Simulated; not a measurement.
# In3Ga under changes of volume

One of the cells (24.627 Å³/atom); the others are scaled copies at fixed shape and fractional positions:

```
In Ga
1.0
     0.00000    3.66564    3.66564
     3.66564    0.00000    3.66564
     3.66564    3.66564    0.00000
In Ga
3 1
Direct
  0.50000 0.50000 0.50000
  0.75000 0.75000 0.75000
  0.25000 0.25000 0.25000
  0.00000 0.00000 0.00000
```

The cell comes from a database or a generator and needn't be the stable form of this composition.

```yaml
Program: an electronic-structure code
Functional: PBE
Potentials_or_basis: built-in PAW
Cutoff: "420 eV (not typed: the program's choice for these potentials)"
k_mesh: 6 × 6 × 6
Occupations: fermi-dirac, width 0.05 eV
Spin: no spin polarisation
```

```csv
volume (Å³/atom),energy over the lowest point (meV/atom),pressure (GPa)
23.150,37.08,5.1
23.642,23.44,3.9
24.135,13.32,2.8
24.627,6.26,1.9
25.120,1.92,1.0
25.613,0.00,0.2
26.105,?,?
```

Problem. What does the run at 26.105 Å³/atom give?

Solution. Energy over the lowest point 0.31 meV/atom; pressure -0.5 GPa.

Worked out: A Birch-Murnaghan fit of order 3 (a polynomial in V^(-2/3)) to the other rows has its minimum at 25.81 Å³/atom, just outside them, with B0 = V·E''(V) = 34 GPa and B' = 5.6. It gives 0.19 meV/atom at 26.105 Å³/atom, against the run's 0.31, and -dE/dV = -0.4 GPa, against -0.5.

Energies are extrapolated to zero smearing.

Timing: 7 timed runs behind this (PBE single point; inputs of 4 atoms) needed 1.7 to 2.3 s of wall time each (median 1.9 s), on 2 threads of Arm Neoverse V1. Launch command: `dft run input.yaml --threads 2 --pin off --max-ram 5120MiB --backend cpu --events-out ev --progress --plain --runs-dir out`. The hosts were shared, so the times are rough. The program was a development build.
